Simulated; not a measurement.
All numbers below come from an electronic-structure code, DFT PBE, scalar-relativistic, plane waves, PAW. Cutoff 420 eV, Γ-centred meshes of about 0.25 Å⁻¹ or finer for metals and 0.3 Å⁻¹ for insulators (2π included), Gaussian smearing. No spin polarisation. Cell and atoms relax within the symmetry of the start, first on a coarse mesh.

One candidate of a structure search for PbBrF was built on the sites of a database cell of CeCuSn (P6_3mc), with a guessed size:

```
Pb Br F
1.0
     4.69519    0.00000    0.00000
    -2.34760    4.06615    0.00000
     0.00000    0.00000    7.87596
Pb Br F
2 2 2
Cartesian
  2.3476 1.3554 1.7744
  0.0000 2.7108 5.7124
  0.0000 2.7108 2.3207
  2.3476 1.3554 6.2586
  0.0000 0.0000 7.7791
  0.0000 0.0000 3.8411
```

Task: What does it relax into?

Result: It goes from P6_3mc at 25.1 Å³/atom to P6_3mc at 27.2 Å³/atom. Conventional cell: a = 4.264 Å, c = 10.372 Å. Pb is surrounded by 3 F at 2.51 Å and 4 Br at 3.14–3.24 Å; around Br lie 4 Pb at 3.14–3.24 Å, 3 F at 3.47 Å and 3 F at 3.69 Å; F has 3 Pb at 2.51 Å, 3 Br at 3.47 Å and 3 Br at 3.69 Å.

```cif
data_structure
_symmetry_space_group_name_H-M 'P6_3mc'
_symmetry_Int_Tables_number 186
_cell_length_a 4.2643
_cell_length_b 4.2643
_cell_length_c 10.3723
_cell_angle_alpha 90.000
_cell_angle_beta 90.000
_cell_angle_gamma 120.000
_cell_volume 163.34
loop_
_atom_site_label
_atom_site_type_symbol
_atom_site_symmetry_multiplicity
_atom_site_Wyckoff_symbol
_atom_site_fract_x
_atom_site_fract_y
_atom_site_fract_z
_atom_site_occupancy
Pb1 Pb 2 b 0.66667 0.33333 0.12271 1
Br1 Br 2 b 0.33333 0.66667 0.31002 1
F1 F 2 a 0.00000 0.00000 0.07491 1
```

Task: Compare it with the best structure found for PbBrF at this level.

Result: It lies 53 meV/atom above the lowest cell, into which a cell as deposited in COD also relaxes. Space group P4/nmm (No. 129), tetragonal, a = 4.158 Å, c = 8.371 Å. Pb has 4 F at 2.57 Å and 4 Br at 3.22 Å; Br has 4 Pb at 3.22 Å and 4 F at 3.51 Å; F is surrounded by 4 Pb at 2.57 Å, 4 F at 2.94 Å and 4 Br at 3.51 Å. Counting Br or F atoms around Pb (for each partner element, those within 1.25 times its shortest distance or 1.15 times the sum of covalent radii, where it is the nearest in units of that sum or under 1.3; the shortest distance is added where it is long for a bond), the guess's end has Pb 7 and the lowest cell has Pb 8 from 2.6 Å. The lowest cell has 24.1 Å³/atom and a gap of 2.67 eV on its mesh, against a gap of 3.24 eV for the guess's end.

Weakly bound directions are ill-defined at this level, which has no dispersion term (P4/nmm), and this can change margins and order among such cells. Spin–orbit coupling, which can matter for Pb, is left out. Kohn–Sham gaps at this level usually fall short of measured ones. The missing spin–orbit coupling can work the other way here. The guess's end is held by its symmetry and can be a saddle point. Forms with larger cells weren't tried and may lie lower. Some types were kept out of the candidates beforehand, so the set may lack a known form.

Timing: 7 of the runs behind this (PBE cell relaxation; inputs of 6 atoms) took 32 s to 6 min of wall time each (median 89 s), on one thread of Intel Xeon at 2.5 GHz (Skylake/Cascade Lake). Launch command: `dft run input.yaml --threads 1 --pin off --max-ram 2560MiB --backend cpu --events-out ev --progress --plain --runs-dir out`. The hosts were shared, so the times are rough. The program was a development build.
